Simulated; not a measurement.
# SnAs: elastic constants

This session takes SnAs and sets out to relax to small forces and stress and compute the elastic constants.

The COD entry's cell or inner coordinates are ideal or old and differ from later refinements, so a difference from it is no clean test against experiment.

Program: an electronic-structure code. Level of theory: DFT PBE, scalar-relativistic, plane waves, PAW. These are calculated values, not measurements.

**Measured values to compare with.**

“SnAs: a 4K weak type-II superconductor with non-trivial band topology”, 2021, arxiv:2109.10527 reports, for a powder of SnAs: lattice constant a 5.721 ± 0.001 Å.

The runs below are set against these values where they give the same quantity.

## (1) The structure to begin with

It takes space group Fm-3m (No. 225, cubic). Conventional cell: a = 5.802 Å, b = 5.802 Å, c = 5.802 Å, α = 90.00°, β = 90.00°, γ = 90.00°. Around Sn (site symmetry m-3m) lie 6 As at 2.90 Å. As (site symmetry m-3m) has 6 Sn at 2.90 Å as nearest neighbours.

As a file:

```cif
data_structure
_symmetry_space_group_name_H-M 'Fm-3m'
_symmetry_Int_Tables_number 225
_cell_length_a 5.8025
_cell_length_b 5.8025
_cell_length_c 5.8025
_cell_angle_alpha 90.000
_cell_angle_beta 90.000
_cell_angle_gamma 90.000
_cell_volume 195.36
loop_
_atom_site_label
_atom_site_type_symbol
_atom_site_symmetry_multiplicity
_atom_site_Wyckoff_symbol
_atom_site_fract_x
_atom_site_fract_y
_atom_site_fract_z
_atom_site_occupancy
Sn1 Sn 4 a 0.00000 0.00000 0.00000 1
As1 As 4 b 0.50000 0.00000 0.00000 1
```

It is the result of an earlier relaxation at this level (volume 24.42 Å³/atom; gap on the mesh: none (metal)).

## (2) A stricter relaxation, with the smearing for a metal

Response runs need a geometry at rest under their own mesh and occupations; hence this stricter relaxation.

input.yaml

```yaml
crystal:
  lattice:
    - [0.0, 2.9012385301, 2.9012385301]
    - [2.9012385301, 0.0, 2.9012385301]
    - [2.9012385301, 2.9012385301, 0.0]
  atoms:
    - { symbol: Sn, position: [0.0, 0.0, 0.0] }
    - { symbol: As, position: [0.5, 0.5, 0.5] }
basis:
  ecutwfc: 420
kpoints:
  mp_grid: { grid: [12, 12, 12] }
hamiltonian:
  xc: pbe
scf:
  occupations: { method: fermi_dirac, width: 0.15 }
output:
  forces: true
  stress: true
  eigenvalues: true
relax:
  adjacent_minimum: "off"
  f_tol: 0.001
  max_steps: 60
  cell: { stress_tol: 0.01 }
```

The run is started by

```
$ dft run input.yaml --threads 1 --pin off --max-ram 2560MiB --backend cpu --events-out ev --progress --plain --runs-dir out
```

Output, shortened:

```text
Warning: RAYON_NUM_THREADS=1 ignored (pool sized by the plan → 1); use --threads N
[...]
Pseudopotentials: kind: paw
Pseudopotential: Sn, paw, valence charge 14, recommended cutoff 420 eV (normal), Sn.paw
Pseudopotential: As, paw, valence charge 15, recommended cutoff 420 eV (normal), As.paw
Functional definition: PBE
[...]
Crystal: 2 atoms, lattice volume = 48.841 Å³
Basis set: ecut = 420 eV, 941 PW (Γ), exchange–correlation on 60×60×60 points (8 copies of the dense FFT grid, shifted against one another)
Bands: 19, of which v1, the nominal top of the filled ones, is band 15 counted from 1 (14 counted from 0)
Symmetry: 48 space group operations
Space group: Fm-3m (ITA 225), of the structure as read, at distance tolerance 3.7e-5 Å
k-points: 72 of 1728
[...]
SCF iter   1: F=—  HF=-10880.497873 eV  |F-HF|=—  |Δ(HF+E_count)|=         —  Δρ=1.18e-3  dr2=1.12e-3  ethr=1.77e-3  ⟨swp⟩=5.3  Hψ=6423  notcnv=0
[...]
relax step   1: F+E_penalty+E_count = -10880.49680014 eV  Δ(F+E_penalty+E_count) = +0.000e0 eV  max|allowed force component| = 2.498e-30 eV/Å  Δτ_max = 0.0000 Å  P = +0.176 GPa  Ω = 48.841 Å³  (7 SCF iters, dr2 threshold 1.00e-7 eV, accepted)
[...]
SCF converged after 6 iterations
Free energy (F): -10880.496875 eV
[...]
E sigma→0 (E₀):  -10880.471269 eV
Entropy (-TS):   -0.051212 eV (-25.606 meV/atom)
Fermi energy:    10.385061 eV
[...]
--- Forces (eV/Å), atoms counted from 1 ---
  atom   1  Sn    -0.00000000     0.00000000     0.00000000
  atom   2  As     0.00000000     0.00000000     0.00000000
[...]
--- Stress (GPa, compression-positive) ---
       -0.000605      -0.000000      -0.000000
       -0.000000      -0.000605      -0.000000
       -0.000000       0.000000      -0.000605
  P = ⅓ Tr σ = -0.0006 GPa (-0.006 kbar)
--- Band table (eV; the first three rows and the last of 72) ---
  k-point 0: bands = ["-25.0635", "-25.0635", "-25.0584", "-25.0584", "-25.0584", "-11.1330", "-11.1330", "-11.1269", "-11.1269", "-11.1269", "-2.4356", "7.4578", "9.3701", "9.3701", "9.3701", "15.7095", "15.7095", "15.7095", "16.4581"]
[...]
--- Relaxed structure (3 steps of the walk, 3 accepted, 1 SCFs on fresh bases) ---
  F+E_penalty+E_count = -10880.49687513 eV   max|allowed force component| = 1.118e-30 eV/Å   (the final SCF, on the basis selected at the relaxed cell)
  cell:  # Å, volume = 48.9777 Å³
    - [-5.605033841934213e-34, 2.9039517613209713, 2.9039517613209713]
    - [2.9039517613209713, -4.585834829606032e-34, 2.9039517613209713]
    - [2.9039517613209713, 2.9039517613209713, 1.2228768273200352e-33]
  atoms:
    - { symbol: Sn, position: [-7.779260926516643e-37, 1.2533253714959183e-36, 1.6855065340810107e-36] }
    - { symbol: As, position: [0.5, 0.5, 0.5] }
```

Run time: 15 s. Hardware: 1 thread of Arm Neoverse V1, shared host; peak memory 0.37 GiB.

The steps of the relaxation:

| step | E - E(step 1) (eV/cell) | largest force component (eV/Å) | pressure (GPa) | volume (Å³) |
| --- | --- | --- | --- | --- |
| 1 | 0.0000 | 0.0000 | 0.18 | 48.84 |
| 2 | 0.0000 | 0.0000 | -0.12 | 49.07 |
| 3 | 0.0000 | 0.0000 | 0.00 | 48.98 |
| 4 | -0.0001 | 0.0000 | 0.00 | 48.98 |

Step 1 is the start. Step 4 repeats the geometry before it on a plane-wave basis chosen anew for that cell, so its energy need not be comparable with the rows above.

Lengths and angles in the start's conventional setting:

|  | before | after | change |
| --- | --- | --- | --- |
| a (Å) | 5.802 | 5.808 | +0.1 % |
| b (Å) | 5.802 | 5.808 | +0.1 % |
| c (Å) | 5.802 | 5.808 | +0.1 % |
| volume (Å³/atom) | 24.42 | 24.49 | +0.3 % |
| shortest distance (Å) | 2.901 | 2.904 | +0.1 % |
| space group (0.01 Å) | Fm-3m | Fm-3m | same |

Forces and stress were held to the start's 48 operations: a distortion of lower symmetry was not tested.

## (3) Elastic constants, atoms relaxed

input.yaml

```yaml
crystal:
  lattice:
    - [0.0, 2.9039517613, 2.9039517613]
    - [2.9039517613, 0.0, 2.9039517613]
    - [2.9039517613, 2.9039517613, 0.0]
  atoms:
    - { symbol: Sn, position: [0.0, 0.0, 0.0] }
    - { symbol: As, position: [0.5, 0.5, 0.5] }
basis:
  ecutwfc: 420
kpoints:
  mp_grid: { grid: [12, 12, 12] }
hamiltonian:
  xc: pbe
scf:
  occupations: { method: fermi_dirac, width: 0.15 }
output:
  forces: true
  stress: true
  eigenvalues: true
elastic:
  mode: relaxed_ion
  amplitude: 0.005
```

The run is started by

```
$ dft run input.yaml --threads 1 --pin off --max-ram 2560MiB --backend cpu --events-out ev --progress --plain --runs-dir out
```

Output:

```text
Warning: RAYON_NUM_THREADS=1 ignored (pool sized by the plan → 1); use --threads N
band count auto-derived: 20 (N_el = 29.0; filled up to band 15; 19 by the electrons, moments and atoms)
Engine: dft, aarch64-unknown-linux-gnu
[... 4 set-up lines as earlier in the session ...]
  parameter kappa = 0.804
  parameter beta = 0.06672455060314922
  exchange = pbe_x(kappa = kappa, mu = beta*pi^2/3)
  correlation = pbe_c(beta = beta)
Crystal: 2 atoms, lattice volume = 48.978 Å³
Basis set: ecut = 420 eV, 941 PW (Γ), exchange–correlation on 60×60×60 points (8 copies of the dense FFT grid, shifted against one another)
Bands: 20, of which v1, the nominal top of the filled ones, is band 15 counted from 1 (14 counted from 0)
[... 2 set-up lines as earlier in the session ...]
k-points: 72 of 1728
Non-local potential: Sn, projectors of the file, l = 0: 2, l = 1: 2, l = 2: 2, l = 3: 2
Non-local potential: As, projectors of the file, l = 0: 2, l = 1: 2, l = 2: 3, l = 3: 1
PAW form: soft (Blöchl's): semilocal exchange-correlation on the pseudo side does not see the compensation charge
PAW one-centre angular grid: Sn, 590 points (default); XC on 64 Gauss nodes
PAW one-centre angular grid: As, 590 points (default); XC on 64 Gauss nodes
Initial density: superposition of atomic densities (neutral atoms: chi_scale 0, normalization atom), corrected by the library's trained network
Initial wavefunctions: pseudopotential atomic-orbital guess
Functional: x = pbe(κ = 0.804, μ = 0.2195149727645171), c = pbe(β = 0.06672455060314922)
SCF iter   1: F=—  HF=-10880.497934 eV  |F-HF|=—  |Δ(HF+E_count)|=         —  Δρ=1.18e-3  dr2=1.12e-3  ethr=1.77e-3  ⟨swp⟩=5.5  Hψ=6867  notcnv=0
preconditioner: auto → Kerker (q_TF=auto, 2.500 Å⁻¹)  [metal: Δε(μ)=0.113 eV  Ē_g=19.110 eV  σ=0.150 eV  W_gap=0.18  n_scr=14 (ndim 8)  ℏωp=23.1 eV  f_vac=0.001  D(μ)=0.64/eV (n_scr^D=0)]
SCF iter   2: F=—  HF=-10880.496920 eV  |F-HF|=—  |Δ(HF+E_count)|=   1.01e-3  Δρ=6.90e-4  dr2=4.40e-4  ethr=3.86e-6  ⟨swp⟩=2.5  Hψ=2780  notcnv=0
SCF iter   3: F=—  HF=-10880.496907 eV  |F-HF|=—  |Δ(HF+E_count)|=   1.26e-5  Δρ=2.93e-4  dr2=2.87e-5  ethr=1.52e-6  ⟨swp⟩=2.3  Hψ=2499  notcnv=0
SCF iter   4: F=—  HF=-10880.496874 eV  |F-HF|=—  |Δ(HF+E_count)|=   3.31e-5  Δρ=1.40e-4  dr2=7.40e-6  ethr=9.89e-8  ⟨swp⟩=2.0  Hψ=2439  notcnv=0
SCF iter   5: F=—  HF=-10880.496874 eV  |F-HF|=—  |Δ(HF+E_count)|=   3.41e-7  Δρ=5.20e-5  dr2=1.57e-6  ethr=2.55e-8  ⟨swp⟩=2.0  Hψ=2093  notcnv=0
SCF iter   6: F=—  HF=-10880.496875 eV  |F-HF|=—  |Δ(HF+E_count)|=   1.66e-6  Δρ=2.71e-5  dr2=3.79e-7  ethr=5.43e-9  ⟨swp⟩=2.0  Hψ=2489  notcnv=0
SCF iter   7: F=—  HF=-10880.496875 eV  |F-HF|=—  |Δ(HF+E_count)|=   1.57e-7  Δρ=6.68e-6  dr2=2.54e-8  ethr=1.31e-9  ⟨swp⟩=2.0  Hψ=2487  notcnv=0
SCF iter   8: F=—  HF=-10880.496875 eV  |F-HF|=—  |Δ(HF+E_count)|=   1.38e-9  Δρ=2.28e-6  dr2=2.51e-9  ethr=8.75e-11  ⟨swp⟩=2.2  Hψ=2282  notcnv=0
SCF iter   9: F=—  HF=-10880.496875 eV  |F-HF|=—  |Δ(HF+E_count)|=   1.96e-9  Δρ=2.32e-7  dr2=2.59e-11  ethr=8.66e-12  ⟨swp⟩=2.0  Hψ=2491  notcnv=0
SCF iter  10: F=—  HF=-10880.496875 eV  |F-HF|=—  |Δ(HF+E_count)|=  1.27e-11  Δρ=2.68e-8  dr2=2.31e-13  ethr=8.92e-14 (applied; sched 1.00e-12)  ⟨swp⟩=2.0  Hψ=2152  notcnv=0  defer=1
[... 1 line left out ...]
SCF 1 converged in 11 iterations: F = -10880.496875 eV  dr2 = 1.06e-14
Crystal: 2 atoms, lattice volume = 48.488 Å³
Symmetry: 16 space group operations
k-points: 163 of 1728
Initial density: handed on by an earlier stage of this run
Initial wavefunctions: those handed on with the density
[... 2 lines left out ...]
preconditioner: auto → Kerker (q_TF=auto, 2.504 Å⁻¹)  [metal: Δε(μ)=0.065 eV  Ē_g=19.144 eV  σ=0.150 eV  W_gap=0.11  n_scr=14 (ndim 8)  ℏωp=23.2 eV  f_vac=0.000  D(μ)=0.63/eV (n_scr^D=0)]
[... 9 lines left out ...]
SCF 2 converged in 10 iterations: F = -10880.494652 eV  dr2 = 2.22e-14
Crystal: 2 atoms, lattice volume = 49.467 Å³
[... 2 lines left out ...]
preconditioner: auto → Kerker (q_TF=auto, 2.496 Å⁻¹)  [metal: Δε(μ)=0.046 eV  Ē_g=19.050 eV  σ=0.150 eV  W_gap=0.08  n_scr=14 (ndim 8)  ℏωp=23.0 eV  f_vac=0.000  D(μ)=0.65/eV (n_scr^D=0)]
[... 7 lines left out ...]
SCF 3 converged in 8 iterations: F = -10880.494830 eV  dr2 = 3.41e-14
Crystal: 2 atoms, lattice volume = 49.223 Å³
[... 1 line left out ...]
preconditioner: auto → Kerker (q_TF=auto, 2.498 Å⁻¹)  [metal: Δε(μ)=0.023 eV  Ē_g=19.073 eV  σ=0.150 eV  W_gap=0.04  n_scr=14 (ndim 8)  ℏωp=23.1 eV  f_vac=0.000  D(μ)=0.64/eV (n_scr^D=0)]
[... 4 lines left out ...]
SCF 4 converged in 5 iterations: F = -10880.496350 eV  dr2 = 1.57e-14
Crystal: 2 atoms, lattice volume = 48.733 Å³
[... 1 line left out ...]
preconditioner: auto → Kerker (q_TF=auto, 2.502 Å⁻¹)  [metal: Δε(μ)=0.032 eV  Ē_g=19.120 eV  σ=0.150 eV  W_gap=0.05  n_scr=14 (ndim 8)  ℏωp=23.2 eV  f_vac=0.000  D(μ)=0.63/eV (n_scr^D=0)]
[... 3 lines left out ...]
SCF 5 converged in 4 iterations: F = -10880.496332 eV  dr2 = 9.67e-14
Crystal: 2 atoms, lattice volume = 48.976 Å³
Symmetry: 8 space group operations
k-points: 280 of 1728
[... 2 lines left out ...]
preconditioner: auto → Kerker (q_TF=auto, 2.500 Å⁻¹)  [metal: Δε(μ)=0.019 eV  Ē_g=19.096 eV  σ=0.150 eV  W_gap=0.03  n_scr=14 (ndim 8)  ℏωp=23.1 eV  f_vac=0.000  D(μ)=0.64/eV (n_scr^D=0)]
[... 8 lines left out ...]
SCF 6 converged in 9 iterations: F = -10880.496452 eV  dr2 = 6.96e-14
[... 7 lines left out ...]
SCF iter   7: F=—  HF=-10880.496452 eV  |F-HF|=—  |Δ(HF+E_count)|=    0.00e0  Δρ=1.72e-8  dr2=1.71e-13  ethr=1.65e-14 (applied; sched 1.00e-12)  ⟨swp⟩=2.0  Hψ=9684  notcnv=0  defer=7
SCF iter   8: F=-10880.496452 eV  HF=-10880.496452 eV  |F-HF|=0.00e0  |Δ(HF+E_count)|=  1.82e-12  Δρ=4.54e-9  dr2=1.41e-14  ethr=1.00e-12  ⟨swp⟩=4.0  Hψ=16293  notcnv=0
SCF 7 converged in 8 iterations: F = -10880.496452 eV  dr2 = 1.41e-14
Crystal: 2 atoms, lattice volume = 48.977 Å³
SCF iter   1: F=—  HF=-10880.496769 eV  |F-HF|=—  |Δ(HF+E_count)|=         —  Δρ=1.28e-6  dr2=2.28e-11  ethr=1.00e-12  ⟨swp⟩=8.4  Hψ=35781  notcnv=0  defer=6
preconditioner: auto → Kerker (q_TF=auto, 2.500 Å⁻¹)  [metal: Δε(μ)=0.009 eV  Ē_g=19.097 eV  σ=0.150 eV  W_gap=0.02  n_scr=14 (ndim 8)  ℏωp=23.1 eV  f_vac=0.000  D(μ)=0.64/eV (n_scr^D=0)]
SCF iter   2: F=—  HF=-10880.496769 eV  |F-HF|=—  |Δ(HF+E_count)|=   6.78e-9  Δρ=6.50e-7  dr2=6.85e-12  ethr=7.85e-14 (applied; sched 1.00e-12)  ⟨swp⟩=1.1  Hψ=7921  notcnv=0  defer=7
SCF iter   3: F=—  HF=-10880.496769 eV  |F-HF|=—  |Δ(HF+E_count)|=   2.35e-9  Δρ=1.82e-8  dr2=2.26e-13  ethr=2.36e-14 (applied; sched 1.00e-12)  ⟨swp⟩=2.0  Hψ=6870  notcnv=0  defer=7
SCF iter   4: F=-10880.496769 eV  HF=-10880.496769 eV  |F-HF|=0.00e0  |Δ(HF+E_count)|=    0.00e0  Δρ=1.66e-8  dr2=9.08e-14  ethr=1.00e-12  ⟨swp⟩=4.0  Hψ=17645  notcnv=0
SCF 8 converged in 4 iterations: F = -10880.496769 eV  dr2 = 9.08e-14
SCF iter   1: F=—  HF=-10880.496769 eV  |F-HF|=—  |Δ(HF+E_count)|=         —  Δρ=1.28e-6  dr2=2.28e-11  ethr=1.00e-12  ⟨swp⟩=8.8  Hψ=38975  notcnv=0  defer=4
SCF iter   2: F=—  HF=-10880.496769 eV  |F-HF|=—  |Δ(HF+E_count)|=   6.79e-9  Δρ=6.50e-7  dr2=6.88e-12  ethr=7.87e-14 (applied; sched 1.00e-12)  ⟨swp⟩=1.3  Hψ=8074  notcnv=0  defer=6
SCF iter   3: F=—  HF=-10880.496769 eV  |F-HF|=—  |Δ(HF+E_count)|=   2.35e-9  Δρ=1.62e-8  dr2=2.21e-13  ethr=2.37e-14 (applied; sched 1.00e-12)  ⟨swp⟩=2.0  Hψ=6882  notcnv=0  defer=7
SCF iter   4: F=-10880.496769 eV  HF=-10880.496769 eV  |F-HF|=3.64e-12  |Δ(HF+E_count)|=  3.64e-12  Δρ=1.60e-8  dr2=8.74e-14  ethr=1.00e-12  ⟨swp⟩=4.0  Hψ=17300  notcnv=0
SCF 9 converged in 4 iterations: F = -10880.496769 eV  dr2 = 8.74e-14
SCF converged after 11 iterations
Free energy (F): -10880.496875 eV
Harris-Foulkes:  -10880.496875 eV  (|F-HF|=1.82e-12)
Internal energy: -10880.445663 eV  (E = F + TS)
E sigma→0 (E₀):  -10880.471269 eV
Entropy (-TS):   -0.051212 eV (-25.606 meV/atom)
Fermi energy:    10.385061 eV
--- Per-component energies (eV) ---
  E_band       = -315.582247
  E_kinetic    = 288.756370
  E_local      = -2542.739744  (includes V_loc(G=0)·N_el)
  E_nonlocal   = -703.034709
  E_hartree    = 1469.630602
  E_xc         = -461.603599
  E_vxc        = -175.055698  (∫ρ·V_xc dr)
  E_paw        = -5971.253410  (= ΣΔE_a)
  E_vpaw       = -122.769680  (= ΣTr[D̂ρ^β])
  E_aug_tail   = 0.000010  (compensation charges beyond the density's cutoff)
  E_ewald      = -2960.201183
  E_smearing   = -0.051212  (= −TS)
  E_closure    = 0.000000  (closes the sum)
  Σ components = -10880.496875   (vs F -10880.496875, Δ=0.00e0)
--- Forces (eV/Å), atoms counted from 1 ---
  atom   1  Sn    -0.00000000     0.00000000    -0.00000000
  atom   2  As     0.00000000    -0.00000000    -0.00000000
  max |Σ_I F_I| component: 7.23e-31 eV/Å
--- Stress (GPa, compression-positive) ---
       -0.000606      -0.000000       0.000000
       -0.000000      -0.000606      -0.000000
       -0.000000      -0.000000      -0.000606
  P = ⅓ Tr σ = -0.0006 GPa (-0.006 kbar)
--- Band table (eV; the first three rows and the last of 72) ---
  k-point 0: bands = ["-25.0635", "-25.0635", "-25.0584", "-25.0584", "-25.0584", "-11.1330", "-11.1330", "-11.1269", "-11.1269", "-11.1269", "-2.4356", "7.4578", "9.3701", "9.3701", "9.3701", "15.7095", "15.7095", "15.7095", "16.4581", "16.4581"]
  k-point 1: bands = ["-25.0635", "-25.0635", "-25.0584", "-25.0584", "-25.0584", "-11.1336", "-11.1336", "-11.1267", "-11.1259", "-11.1259", "-2.3567", "6.8626", "9.3792", "9.3792", "9.8183", "15.2079", "15.2079", "15.2166", "16.4585", "16.6591"]
  k-point 2: bands = ["-25.0634", "-25.0634", "-25.0583", "-25.0583", "-25.0583", "-11.1358", "-11.1358", "-11.1261", "-11.1227", "-11.1227", "-2.1231", "5.7520", "9.4138", "9.4138", "10.4770", "14.2779", "14.2779", "14.4129", "16.5177", "17.1665"]
  k-point 71: bands = ["-25.0637", "-25.0630", "-25.0580", "-25.0580", "-25.0572", "-11.1607", "-11.1327", "-11.1191", "-11.1191", "-11.0998", "0.1634", "3.4844", "5.8383", "5.8383", "11.2194", "12.5084", "16.3771", "16.3771", "18.9123", "18.9123"]
--- Elastic constants: 2 strain directions × 4 members + reference (group order 48) ---
  dense FFT box of the reference and of every strained cell: 30×30×30
  strains applied: 11, 23; error gains: componentwise 1.00 (the most a stress slope's error grows in a printed constant), spectral 1.73 (1 for all six strains in a standard setting)
  C = ∂σ_k/∂η_j (tension-positive GPa; Voigt order 11 22 33 23 13 12):
       139.366     24.021     24.021     -0.000     -0.000     -0.000
        24.021    139.366     24.021      0.000     -0.000     -0.000
        24.021     24.021    139.366     -0.000      0.000     -0.000
        -0.000      0.000      0.000     27.693     -0.000      0.000
         0.000      0.000     -0.000      0.000     27.693      0.000
        -0.000      0.000     -0.000     -0.000     -0.000     27.693
  reference stress σ⁰ (GPa):      0.001      0.001      0.001      0.000      0.000      0.000
  C* (energy form; C + prestress term) asymmetry max|C*_kj − C*_jk| = 1.066e-14 GPa — a small one proves nothing (zero by symmetry where the batch's group is 432, −43m or m−3m); a large one is finite-difference/SCF noise where every solve meets its electron count
  moduli (Voigt/Reuss/Hill, GPa): K = 62.47/62.47/62.47   G = 39.69/34.96/37.32   E = 93.38   ν = 0.251
  mechanically stable: yes (min eigenvalue of sym C = 27.69 GPa)
  strain η (Voigt 11):  stress-route row diagonal C_11 = 139.37 GPa, energy-path curvature d²(F+E_count+ΔE)/dδ²/Ω₀ = 139.37 GPa
    cells at ±δ against ±2δ: C11 139.44 and 139.65 GPa, apart by 0.15 % of the column's largest entry
         δ    σ_11 (GPa)             F (eV)   n_scf  n_hpsi   n_pw
    -1.000e-2      -1.4849      -10880.4946517      10   70012    966   relax 0 steps, max|allowed force component| 3.02e-29 eV/Å
    -5.000e-3      -0.7189      -10880.4963319       4   44103    966   relax 0 steps, max|allowed force component| 4.68e-31 eV/Å
     5.000e-3       0.6755      -10880.4963501       5   54370    982   relax 0 steps, max|allowed force component| 9.86e-31 eV/Å
     1.000e-2       1.3081      -10880.4948299       8   58308    986   relax 0 steps, max|allowed force component| 5.92e-31 eV/Å
  strain η (Voigt 23):  stress-route row diagonal C_44 = 27.69 GPa, energy-path curvature d²(F+E_count+ΔE)/dδ²/Ω₀ = 27.69 GPa
    cells at ±δ against ±2δ: C44 27.68 and 27.66 GPa, apart by 0.09 % of the column's largest entry
         δ    σ_23 (GPa)             F (eV)   n_scf  n_hpsi   n_pw
    -1.000e-2      -0.2766      -10880.4964524       9  113611    970   relax 0 steps, max|allowed force component| 3.55e-30 eV/Å
    -5.000e-3      -0.1384      -10880.4967695       4   76833    978   relax 0 steps, max|allowed force component| 1.06e-29 eV/Å
     5.000e-3       0.1384      -10880.4967695       4   73821    978   relax 0 steps, max|allowed force component| 1.93e-29 eV/Å
     1.000e-2       0.2766      -10880.4964524       8  102783    970   relax 0 steps, max|allowed force component| 1.54e-29 eV/Å
```

Wall time 87 s (1 thread of Arm Neoverse V1, shared host); peak memory 0.53 GiB.

Derived from the tensor and the density, 6.565 g/cm³, with v_l = √((B+4G/3)/ρ), v_t = √(G/ρ), v_m = [(2/v_t³+1/v_l³)/3]^(−1/3) and Θ = (ħ/k_B)·v_m·(6π²n/V)^(1/3):

| quantity | value |
| --- | --- |
| bulk modulus B | 62.5 GPa |
| shear modulus G | 37.3 GPa |
| B/G | 1.67 |
| universal anisotropy index | 0.68 |
| sound speeds v_l, v_t | 4135, 2384 m/s |
| Debye temperature Θ | 271 K |

Young's modulus by Cartesian direction:

```tsv
direction	E (GPa)
(1, 0, 0)	132
(0, 1, 0)	132
(0, 0, 1)	132
(1, 1, 0)	82
(1, 0, 1)	82
(0, 1, 1)	82
(1, 1, 1)	72
```

## (4) What came out

| quantity | value |
| --- | --- |
| C11, C12, C44 (relaxed-ion) | 139, 24, 28 GPa |
| B, G, E (Hill) (relaxed-ion) | 62, 37, 93 GPa |
| Poisson ratio (relaxed-ion) | 0.25 |
| Debye temperature | 271 K |

**Reading.** It is stable against strain: the least eigenvalue of C is 28 GPa. By Pugh's rule of thumb B/G = 1.67 (under 1.75) points to a brittle solid; Young's modulus ranges from about 72 to 132 GPa with direction. In a metal such response values depend on mesh and smearing, which were not converged here. Measured lattice constant a of SnAs: 5.721 Å (powder; “SnAs: a 4K weak type-II superconductor with non-trivial band topology”, 2021, arxiv:2109.10527). This calculation gives 5.808 Å (+1.5 %). 3 values of this kind are on record (5.721 to 5.72513 Å); this one was drawn at random among those near their median, those with a stated uncertainty first. That is the cell relaxed with PBE. The calculation is for a static lattice.
